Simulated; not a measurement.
Crystal: BiBrO.

```
CELL_PARAMETERS angstrom
3.91600 0.00000 0.00000
0.00000 3.91600 0.00000
0.00000 0.00000 8.07700
ATOMIC_POSITIONS crystal
Bi 0.50000 0.00000 0.84600
Bi 0.00000 0.50000 0.15400
Br 0.50000 0.00000 0.34700
Br 0.00000 0.50000 0.65300
O 0.50000 0.50000 0.00000
O 0.00000 0.00000 0.00000
```

```yaml
Program: an electronic-structure code
Task: single point
Functional: PBE
Potentials_or_basis: built-in PAW
Cutoff: "420 eV (not typed: the program's choice for these potentials)"
k_mesh: 7 × 7 × 4
Occupations: fermi-dirac, width 0.05 eV
Spin: no spin polarisation
```

On this cell: pressure 4.0 GPa; largest force 0.409 eV/Å; band gap on the k mesh 2.18 eV, indirect (least direct gap 2.37 eV).

The same run follows on a disturbed copy (atoms moved at random, drawn with an rms of 0.05 Å):

```
Bi Br O
1.0
     3.91600    0.00000    0.00000
     0.00000    3.91600    0.00000
     0.00000    0.00000    8.07700
Bi Br O
2 2 2
Direct
  0.49895 0.99835 0.83958
  0.00931 0.50260 0.14946
  0.51307 0.99770 0.34601
  0.00121 0.49586 0.65251
  0.50133 0.50282 0.99471
  0.01812 0.00391 0.99955
```

**Question.** What changes?

**Answer.** The energy moves by +3.7 meV/atom; pressure 3.9 GPa; largest force 0.521 eV/Å; band gap on the k mesh 2.17 eV, indirect (least direct gap 2.38 eV).

Forces in eV/Å, atoms in the order of the input:
```
Bi   0.128  0.061 -0.096
Bi  -0.050  0.007  0.489
Br  -0.068  0.030 -0.036
Br   0.100  0.048 -0.075
O    0.320 -0.057 -0.002
O   -0.430 -0.089 -0.280
```

Stress tensor (GPa, compression positive):
```
 3.76 -0.01 -0.75
-0.01  4.22 -0.14
-0.75 -0.14  3.67
```

Caveats: odd divisions of the mesh miss points on the zone boundary, where band edges often lie, so the gap on the mesh can be too wide; spin-orbit coupling is left out, which as a rule narrows the gap of such compounds by several tenths of an eV.

A k mesh can miss the band edges.

Cost: of two timed runs behind this (PBE single point; inputs of 6 atoms), the shorter took 4.5 s of wall time and the longer 16 s, on 2 threads of Arm Neoverse V2. Launch command: `dft run input.yaml --threads 2 --pin off --max-ram 5120MiB --backend cpu --events-out ev --progress --plain --runs-dir out`. The hosts were shared, and the program was a development build.
